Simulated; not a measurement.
All cells below were computed with r2SCAN (plane-wave PAW, no spin polarisation, atoms fixed as given).

Question: Rank them by pressure, from most stretched to most compressed.
A.
W (500 eV, 11×11×11 mesh on the cell that ran, as a rule the primitive one, gaussian 0.0123 eV)
```cif
data_structure
_symmetry_space_group_name_H-M 'Im-3m'
_symmetry_Int_Tables_number 229
_cell_length_a 3.1920
_cell_length_b 3.1920
_cell_length_c 3.1920
_cell_angle_alpha 90.000
_cell_angle_beta 90.000
_cell_angle_gamma 90.000
_cell_volume 32.52
loop_
_atom_site_label
_atom_site_type_symbol
_atom_site_symmetry_multiplicity
_atom_site_Wyckoff_symbol
_atom_site_fract_x
_atom_site_fract_y
_atom_site_fract_z
_atom_site_occupancy
W1 W 2 a 0.00000 0.00000 0.00000 1
```
B.
KScSe2 (500 eV, 5×5×3 mesh on the cell that ran, as a rule the primitive one, fermi-dirac 0.1 eV)
```
CELL_PARAMETERS angstrom
2.03699 3.62185 -0.11454
-2.05410 3.63173 -0.06271
-0.08558 -2.59810 7.67197
ATOMIC_POSITIONS crystal
K 0.07074 0.96673 0.00581
Sc 0.37034 0.61661 0.48844
Se 0.18082 0.31025 0.69651
Se 0.72973 0.81126 0.28062
```
C.
B2W (500 eV, 13×13×11 mesh on the cell that ran, as a rule the primitive one, fermi-dirac 0.1 eV)
```cif
data_structure
_symmetry_space_group_name_H-M 'P6/mmm'
_symmetry_Int_Tables_number 191
_cell_length_a 3.0649
_cell_length_b 3.0649
_cell_length_c 3.0953
_cell_angle_alpha 90.000
_cell_angle_beta 90.000
_cell_angle_gamma 120.000
_cell_volume 25.18
loop_
_atom_site_label
_atom_site_type_symbol
_atom_site_symmetry_multiplicity
_atom_site_Wyckoff_symbol
_atom_site_fract_x
_atom_site_fract_y
_atom_site_fract_z
_atom_site_occupancy
W1 W 1 a 0.00000 0.00000 0.00000 1
B1 B 2 d 0.33333 0.66667 0.50000 1
```

Answer: A (-6.3 GPa), B (-2.1 GPa), C (13.4 GPa).

Origins: W, a database entry at a rescaled volume; B2W, a database entry at a rescaled volume; KScSe2, a cell with some sites substituted. Caveats for one or more cells: atoms or cell far from equilibrium.

Time and hardware: 3 timed runs behind this took 12 to 74 s of wall time each, on 1 to 2 threads (processor not recorded). The program was a development build.
